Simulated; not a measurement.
Ac under changes of volume

One of the cells (38.201 Å³/atom); the others are scaled copies at fixed shape and fractional positions:

```
Ac
1.0
     0.00000    2.67309    2.67309
     2.67309    0.00000    2.67309
     2.67309    2.67309    0.00000
Ac
1
Direct
  0.00000 0.00000 0.00000
```

| Property | Result |
| --- | --- |
| Program | unnamed code |
| Functional | PBEsol |
| Potentials or basis | all-electron LAPW, scalar-relativistic |
| Cutoff | 123 eV (chosen from the basis error) |
| Basis error allowed | 0.0005 eV/atom |
| k mesh | 9 × 9 × 9 |
| Occupations | fermi-dirac, width 0.05 eV |
| Spin | no spin polarisation |

```csv
volume (Å³/atom),energy over the lowest point (meV/atom),pressure (GPa)
35.953,80.96,5.4
36.702,57.68,4.6
37.451,?,?
38.201,22.57,3.1
38.950,9.92,2.5
39.699,0.00,1.9
```

**Question.** What does the run at 37.451 Å³/atom give?

**Answer.** Energy over the lowest point 38.33 meV/atom; pressure 3.8 GPa.

Worked out: A Birch-Murnaghan fit of order 3 (a polynomial in V^(-2/3)) to the other rows has no minimum within the range. It gives 38.38 meV/atom at 37.451 Å³/atom, against the run's 38.33, and -dE/dV = 3.7 GPa, against 3.8.

Energies are extrapolated to zero smearing.

Timing: 6 timed runs behind this (PBEsol single point) needed 2 to 2.5 s of wall time each (median 2.3 s), on 2 threads of AMD EPYC 7R43 (Zen 3). Launch command: `dft run input.yaml --threads 2 --pin off --max-ram 6144MiB --backend cpu --events-out ev --progress --plain --runs-dir out`. The hosts were shared with other jobs. The program was a development build.
